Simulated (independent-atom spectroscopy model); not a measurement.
Data sheet for ZrH₆O₃F₄ from an independent-atom model

Density 2.731 g/cm³ (from a DFT-relaxed cell); formula mass 221 g/mol; mass fractions Zr 41.2 %, H 2.7 %, O 21.7 %, F 34.3 %.

**Photoelectron survey.** Peak areas are calculated for a homogeneous solid (computed cross sections, dipole angular factors, TPP-2M paths, tabulated binding energies of the elements, no chemical shifts). The TPP-2M gap parameter is set to 0, which shortens the paths if the solid is an insulator. At this photon energy non-dipole terms are ignored and TPP-2M is extrapolated. Listed are full shells bound by more than 14 eV, with kinetic energy above 150 eV and area above 1 % of the strongest (a doublet is listed only if both partners pass the cuts on binding and kinetic energy, and then whole if its stronger partner passes 1 %); Auger lines and the 2s levels of N, O and F are left out, and shallow levels are bands in real solids.

Conditions: photon energy 9251.7 eV, 45° between source and analyser.

Peaks as binding energy (eV) (assignment, relative intensity): 27.1 (Zr 4p3/2, 2.6), 28.5 (Zr 4p1/2, 1.5), 50.6 (Zr 4s, 3.3), 178.8 (Zr 3d5/2, 2.4), 181.1 (Zr 3d3/2, 1.7), 329.8 (Zr 3p3/2, 18.6), 343.5 (Zr 3p1/2, 10.6), 430.3 (Zr 3s, 19.5), 532.0 (O 1s, 13.2), 685.4 (F 1s, 28.6), 2223.0 (Zr 2p3/2, 100.0), 2307.0 (Zr 2p1/2, 56.4), 2532.0 (Zr 2s, 88.9).

**Electron mean free paths.** Computed with TPP-2M (inelastic) and free-atom Dirac partial waves (elastic, transport); the effective attenuation length for overlayers is L = λ(1 − 0.738 ω) with albedo ω = λ/(λ + λ_tr). The TPP-2M gap parameter is set to 0, which shortens the paths if the solid is an insulator. Both formulas are extrapolated above 2 keV.

TPP-2M valence count per formula unit: 56; free-electron plasmon energy 23.9 eV.

```csv
energy (eV),inelastic λ (nm),elastic (nm),transport (nm),albedo,attenuation length (nm)
700,1.82,1.55,8.82,0.171,1.59
950,2.29,1.90,13.4,0.145,2.04
1180,2.70,2.21,18.3,0.129,2.45
1200,2.74,2.23,18.7,0.127,2.48
1400,3.09,2.48,23.4,0.117,2.82
3000,5.72,4.34,73.7,0.072,5.42
8000,13.0,9.34,354,0.036,12.7
10000,15.8,11.1,507,0.030,15.4
```

**X-ray fluorescence.** Simulated primary fluorescence of a thick homogeneous sample (Sherman equation, xraylib cascade cross sections); no secondary enhancement or detector response. Only a fixed set of main lines is modelled (Kα, Kβ; from Sc Lℓ, Lη, Lα, Lβ1-4,6,15, Lγ1-3; from Gd Mα and Mβ, which are rough), and Siegbahn partners within 80 eV are merged at their weighted mean. Lines under 1 keV or 0.3 % are left out.

Conditions: 17.479 keV photons, incidence 45°, take-off 45° from the surface.

```
energy (keV)  assignment  relative intensity  depth (μm)
       1.792       Zr Lℓ                 2.8         2.4
       1.876       Zr Lη                 1.2         2.7
       2.042    Zr Lα1,2               100.0         3.4
       2.124      Zr Lβ1                51.5         3.8
       2.171      Zr Lβ6                0.74         4.0
       2.196    Zr Lβ3,4                21.6         4.1
       2.219   Zr Lβ2,15                 1.5         4.2
       2.304      Zr Lγ1                0.36         2.2
       2.503    Zr Lγ2,3                 1.6         2.1
```

The depth is the 1/e sampling depth of each line in this geometry.

**X-ray optical constants.** With n = 1 − δ + iβ, δ and β are computed by summing Henke factors over the formula unit; they are rough near edges. The attenuation length counts photoabsorption alone, and no critical angle is given where β exceeds 0.3 δ.

```csv
hν (eV),δ,β,attenuation length (μm),critical angle (°)
117,2.411e-02,7.925e-03,0.106,–
275,4.290e-03,1.572e-03,0.228,–
524.9,1.320e-03,4.016e-04,0.468,–
929.7,5.774e-04,1.655e-04,0.641,1.95
2820,6.670e-05,9.919e-06,3.53,0.662
4510.8,2.697e-05,1.804e-06,12.1,0.421
6403.8,1.334e-05,4.871e-07,31.6,0.296
12398.4,3.510e-06,3.989e-08,200,0.152
16100,2.061e-06,1.471e-08,417,0.116
```

The total electron density is 0.788 per Å³.
